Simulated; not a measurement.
How the vibrations of Ga$_{2}$Pt change with volume

Computed with an electronic-structure code, DFT PBEsol, scalar-relativistic, plane waves, PAW. Plane waves to 420 eV; Γ-centred k mesh 12×12×12; Fermi-Dirac smearing of 0.15 eV. No spin polarisation. Phonons by linear response, acoustic sum rule imposed.

Relaxed structure:
```cif
data_structure
_symmetry_space_group_name_H-M 'P 1'
_symmetry_Int_Tables_number 1
_cell_length_a 4.1883
_cell_length_b 4.1883
_cell_length_c 4.1883
_cell_angle_alpha 60.000
_cell_angle_beta 60.000
_cell_angle_gamma 60.000
_cell_volume 51.95
loop_
_atom_site_label
_atom_site_type_symbol
_atom_site_fract_x
_atom_site_fract_y
_atom_site_fract_z
_atom_site_occupancy
Ga1 Ga 0.25000 0.25000 0.25000 1
Ga2 Ga 0.75000 0.75000 0.75000 1
Pt1 Pt 0.00000 0.00000 0.00000 1
```

In a metal, frequencies depend on the k mesh and the smearing, soft modes most. Spin–orbit coupling is left out, which can shift energies with elements as heavy as these.

Cells at 0.98 and 1.02 times the equilibrium volume were relaxed in shape and atoms as far as symmetry leaves them free; γ = −d ln ν / d ln V, modes matched by rank.

Problem. Give the optical frequencies at Γ (cm⁻¹) at the three volumes and the mode Grüneisen parameters.

Solution.
```csv
0.98 V,V,1.02 V,γ,degeneracy
175,166,157,2.65,3
177,170,163,2.13,3
```

Problem. What pressures hold the two strained cells, and what bulk modulus follows?

Solution. 2.76 GPa at 0.98 V and -2.41 GPa at 1.02 V, so B = −dP/d ln V ≈ 129 GPa.

Wall times, where recorded: PBEsol single point (2 runs, 3 atoms), 4 to 5.6 s each; PBEsol cell relaxation (3 atoms), 17 s; PBEsol phonon run (3 runs), 59 to 63 s each. They ran on one thread of Arm Neoverse V2. Launch command: `dft run input.yaml --threads 1 --pin off --max-ram 3072MiB --backend cpu --events-out ev --progress --plain --runs-dir out`. The times give a sense of scale, and aren't a controlled comparison. The hosts were shared with other jobs. The program was a development build.
